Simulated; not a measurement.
Geometry optimisation: input, command and trajectory.

```yaml
crystal:
  lattice:
    - [1.584625628, -2.2577425895, 0.0]
    - [1.584625628, 2.2577425895, 0.0]
    - [0.0, 0.0, 4.4613282942]
  atoms:
    - { symbol: Mo, position: [0.0, 0.0, 0.0] }
    - { symbol: W, position: [0.5, 0.5, 0.5] }
basis:
  ecutwfc: 420
kpoints:
  mp_grid: { grid: [16, 16, 10] }
hamiltonian:
  xc: pbe
scf:
  occupations: { method: gaussian, width: 0.1 }
output:
  forces: true
  stress: true
  eigenvalues: true
relax:
  adjacent_minimum: "off"
  f_tol: 0.01
  max_steps: 60
  cell: { stress_tol: 0.1 }
```

```bash
dft run input.yaml --threads 1 --pin off --max-ram 1331MiB --backend cpu --events-out ev --progress --plain --runs-dir out
```

Computed with DFT PBE, scalar-relativistic, plane waves, PAW.

Of 6 frames 5 are shown, positions in Å and forces in eV/Å; the SCF threshold varies from step to step. Steps run on the plane waves of an earlier cell, with a Pulay correction in the pressure. The basis is chosen afresh for the last frame, the zero of the energies, and at times for earlier ones too; energy and pressure step there, also at an unchanged geometry.

```xyz
2
Lattice="1.5846 -2.2577 0.0000 1.5846 2.2577 0.0000 0.0000 0.0000 4.4613" Properties=species:S:1:pos:R:3:forces:R:3 pbc="T T T" step=1 free_energy_over_end_meV_per_atom=0.86 pressure_GPa=0.17
Mo    0.0000    0.0000    0.0000    0.0000    0.0000    0.0000
W     1.5846    0.0000    2.2307    0.0000    0.0000    0.0000
2
Lattice="1.5912 -2.2357 0.0000 1.5912 2.2357 0.0000 0.0000 0.0000 4.4933" Properties=species:S:1:pos:R:3:forces:R:3 pbc="T T T" step=2 free_energy_over_end_meV_per_atom=0.37 pressure_GPa=-0.29
Mo    0.0000    0.0000    0.0000    0.0000    0.0000    0.0000
W     1.5912    0.0000    2.2467    0.0000    0.0000    0.0000
2
Lattice="1.5833 -2.2440 0.0000 1.5833 2.2440 0.0000 0.0000 0.0000 4.4928" Properties=species:S:1:pos:R:3:forces:R:3 pbc="T T T" step=3 free_energy_over_end_meV_per_atom=0.10 pressure_GPa=0.09
Mo    0.0000    0.0000    0.0000    0.0000    0.0000    0.0000
W     1.5833    0.0000    2.2464    0.0000    0.0000    0.0000
2
Lattice="1.5866 -2.2445 0.0000 1.5866 2.2445 0.0000 0.0000 0.0000 4.4841" Properties=species:S:1:pos:R:3:forces:R:3 pbc="T T T" step=4 free_energy_over_end_meV_per_atom=0.01 pressure_GPa=0.01
Mo    0.0000    0.0000    0.0000    0.0000    0.0000    0.0000
W     1.5866    0.0000    2.2420    0.0000    0.0000    0.0000
2
Lattice="1.5864 -2.2440 0.0000 1.5864 2.2440 0.0000 0.0000 0.0000 4.4858" Properties=species:S:1:pos:R:3:forces:R:3 pbc="T T T" step=6 free_energy_over_end_meV_per_atom=0.00 pressure_GPa=0.00
Mo    0.0000    0.0000    0.0000    0.0000    0.0000    0.0000
W     1.5864    0.0000    2.2429    0.0000    0.0000    0.0000
```

Spin–orbit coupling is left out, which can shift energies with elements as heavy as these.

The PBE cell relaxation behind this (2 atoms in its input) needed 93 s on one thread (processor not recorded). The program was a development build.
